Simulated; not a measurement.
# Equation of state of La$_{3}$InN

A database entry relaxed whole under r2SCAN (Pm-3m):

```
La In N
1.0
     5.14073    0.00000    0.00000
     0.00000    5.14073    0.00000
     0.00000    0.00000    5.14073
La In N
3 1 1
Cartesian
  2.5704 2.5704 0.0000
  0.0000 2.5704 2.5704
  2.5704 0.0000 2.5704
  0.0000 0.0000 0.0000
  2.5704 2.5704 2.5704
```

The cell was scaled uniformly, its shape held, and the atoms relaxed at each volume with plane-wave PAW DFT (r2SCAN, 500 eV, 7×7×7 Γ-centred mesh, fermi-dirac occupations of width 0.100 eV; no spin, no spin-orbit coupling). One row is withheld.

| volume (Å³/atom) | energy over the lowest (meV/atom) | pressure (GPa) |
| --- | --- | --- |
| 25.541 | 23.1 | 4.78 |
| 26.084 | 9.9 | 3.03 |
| 26.627 | ? | ? |
| 27.171 | 0.0 | -0.01 |
| 27.714 | 2.3 | -1.33 |
| 28.258 | 8.9 | -2.52 |
| 28.801 | 19.4 | -3.60 |

Task: Fit the pressures of the other rows to the third-order Birch-Murnaghan form.

Result: With f = [(V₀/V)^(2/3) − 1]/2 and P = 3B₀f(1 + 2f)^(5/2)[1 + 3(B₀′ − 4)f/2], least squares gives V₀ = 27.17 Å³ an atom, B₀ = 68.9 GPa and B₀′ = 3.8; the rows miss the fit by less than 0.01 GPa. The slope of the energies differs from these pressures by less than 0.05 GPa.

Task: What does the withheld row hold?

Result: The fit gives 1.43 GPa at 26.627 Å³; the run gave 1.44 GPa and 2.4 meV an atom.

Caveats: the shape of the cell was held; 0 K, fixed nuclei; the symmetry was kept, and this need not be the phase that is stable at 0 K; one mesh for all volumes; pressure is positive in compression.

Cost: 8 timed runs behind this (inputs of 5 atoms) took 17 to 28 s of wall time each (median 19 s), on 2 threads of Intel Xeon Platinum 8488C (Sapphire Rapids). Launch command: `dft run input.yaml --threads 2 --pin off --max-ram 5632MiB --backend cpu --events-out ev --progress --plain --runs-dir out`. The hosts were shared, and the program was a development build.
